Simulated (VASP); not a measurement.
Crystal: VS.

```
V S
1.0
     3.34000    0.00000    0.00000
    -1.67000    2.89252    0.00000
     0.00000    0.00000    5.78500
V S
2 2
Direct
  0.00000 0.00000 0.50000
  0.00000 0.00000 0.00000
  0.66667 0.33333 0.75000
  0.33333 0.66667 0.25000
```

| Quantity | Value |
| --- | --- |
| Program | VASP 6.6.1 |
| Task | relaxation of cell and atoms |
| Functional | PBE |
| Dispersion | D3 |
| Potentials or basis | VASP PAW PBE potentials, release 64 (V_sv, S) |
| Cutoff | 600 eV |
| k mesh | 9 × 9 × 5 |
| Occupations | tetrahedron |
| Spin | collinear spin, random start |
| Starting moments | [-1.86, 1.73, 0.0, 0.0] μB |
| Hubbard terms | V d U = 3.5 eV |

At the start: pressure 27.6 GPa; volume 13.97 Å³/atom.

Task: Where does the relaxation end?

Result: Over 8 steps the energy falls by 248.0 meV/atom and the volume is 17.07 Å³/atom (+22.1 %); space group P6_3/mmc (No. 194, to 0.05 Å); moment 0.00 μB per cell.

The path:
```tsv
step	energy change (eV)	largest force (eV/Å)	pressure (GPa)	volume (Å³)
1	0.0000	0.0000	27.64	55.89
2	-0.6599	0.0000	-9.00	77.72
3	-0.9375	0.0000	-0.33	68.59
4	-0.9752	0.0000	-0.31	68.56
5	-0.9918	0.0000	-0.29	68.49
6	-0.9918	0.0000	-0.29	68.48
7	-0.9919	0.0000	0.18	68.14
8	-0.9920	0.0000	0.00	68.27
```

Final structure:
```
CELL_PARAMETERS angstrom
3.66846 0.00000 0.00000
-1.83423 3.17698 0.00000
0.00000 0.00000 5.85746
ATOMIC_POSITIONS crystal
V 0.00000 0.00000 0.50000
V 0.00000 0.00000 0.00000
S 0.66667 0.33333 0.75000
S 0.33333 0.66667 0.25000
```

Caveat: the electronic state changed during the relaxation; the volume moved by over 15 % at a fixed basis, so the end points are rough.

Cost: the PBE+D3+U cell relaxation behind this (4 atoms in its input) took 19 min on one MPI rank of Intel Xeon Platinum 8375C (Ice Lake). The command was `mpirun -np 1 vasp_std > vasp.out`. The host was shared, so the time is rough.
